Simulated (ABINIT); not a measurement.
TePtSe:

```
CELL_PARAMETERS angstrom
3.90767 0.00000 0.00000
-1.95383 3.38414 0.00000
0.00000 0.00000 5.34241
ATOMIC_POSITIONS crystal
Pt 0.33333 0.66667 0.99249
Te 0.00000 0.00000 0.25261
Se 0.66667 0.33333 0.75490
```

The cell comes from a database or a generator and needn't be the stable form of this composition.

- Program: ABINIT 10.8.3 (patched build)
- Task: relaxation of cell and atoms
- Functional: LDA
- Potentials or basis: JTH PAW LDA v2.0
- Cutoff: 435 eV
- k mesh: 8 × 8 × 5
- Occupations: fermi-dirac, width 0.05 eV
- Spin: no spin polarisation

At the start: pressure -3.8 GPa; volume 23.55 Å³/atom.

Task: Where does the relaxation end?

Result: Over 11 steps the energy falls by 35.2 meV/atom and the volume is 21.37 Å³/atom (-9.2 %); space group P3m1 (No. 156, to 0.05 Å).

Step by step:
| step | energy change (eV) | largest force (eV/Å) | pressure (GPa) | volume (Å³) |
| --- | --- | --- | --- | --- |
| 1 | 0.0000 | 0.2608 | -3.77 | 70.65 |
| 2 | -0.0174 | 0.2515 | -2.56 | 69.84 |
| 3 | -0.0364 | 0.4499 | 0.31 | 67.95 |
| 4 | -0.0408 | 0.4268 | 0.46 | 67.69 |
| 5 | -0.0757 | 0.5202 | 0.92 | 65.16 |
| 6 | -0.0839 | 0.5625 | 0.27 | 64.94 |
| 7 | -0.0955 | 0.4572 | -0.76 | 64.71 |
| 8 | -0.1013 | 0.2723 | -0.90 | 64.57 |
| 9 | -0.1052 | 0.0820 | -0.39 | 64.27 |
| 10 | -0.1055 | 0.0330 | -0.05 | 64.14 |
| 11 | -0.1056 | 0.0207 | 0.02 | 64.12 |

Final structure:
```
Pt Te Se
1.0
     3.89282    0.00000    0.00000
    -1.94641    3.37128    0.00000
     0.00000    0.00000    4.88572
Pt Te Se
1 1 1
Direct
  0.33333 0.66667 0.98872
  0.00000 0.00000 0.27445
  0.66667 0.33333 0.73683
```

Cost: the LDA cell relaxation behind this (3 atoms in its input) took 7.9 min (wall time) on one thread of Arm Neoverse V1. Command: `abinit run.abi > log 2>&1`. The host was shared with other jobs, which can slow a run.
